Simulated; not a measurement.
ZrH2:

```
Zr H
1.0
     0.00000    2.40923    2.40923
     2.40923    0.00000    2.40923
     2.40923    2.40923    0.00000
Zr H
1 2
Cartesian
  0.0000 0.0000 0.0000
  1.2046 1.2046 1.2046
  3.6138 3.6138 3.6138
```

The cell is a database's computed one.

| Quantity | Value |
| --- | --- |
| Program | unnamed code |
| Task | single point |
| Functional | PBE |
| Potentials or basis | built-in PAW |
| Cutoff | 420 eV (not typed: the program's choice for these potentials) |
| k mesh | 10 × 10 × 10 |
| Occupations | fermi-dirac, width 0.05 eV |
| Spin | no spin polarisation |

On this cell: pressure -0.9 GPa; largest force zero by symmetry; band gap on the k mesh none (metal or under the smearing width).

The same run follows on a disturbed copy (atoms moved at random, drawn with an rms of 0.05 Å):

```
CELL_PARAMETERS angstrom
0.00000 2.40923 2.40923
2.40923 0.00000 2.40923
2.40923 2.40923 0.00000
ATOMIC_POSITIONS crystal
Zr 0.00908 0.98906 0.99381
H 0.24951 0.25506 0.25032
H 0.75775 0.74957 0.73269
```

What does the disturbed cell give?

The energy (extrapolated to zero smearing) moves by +3.4 meV/atom; pressure -0.7 GPa; largest force 0.295 eV/Å; band gap on the k mesh none (metal or under the smearing width).

Forces on the atoms (eV/Å):
```
Zr   0.197 -0.158  0.153
H   -0.249  0.025 -0.061
H    0.053  0.133 -0.092
```

Stress tensor (GPa, compression positive):
```
-0.73  0.10 -0.38
 0.10 -0.73 -1.24
-0.38 -1.24 -0.73
```

Run times: of two timed runs behind this (PBE single point; inputs of 3 atoms), the shorter took 0.63 s of wall time and the longer 6.8 s, on 2 threads of Arm Neoverse V1. Launch command: `dft run input.yaml --threads 2 --pin off --max-ram 5120MiB --backend cpu --events-out ev --progress --plain --runs-dir out`. The hosts were shared, so the times are rough. The program was a development build.
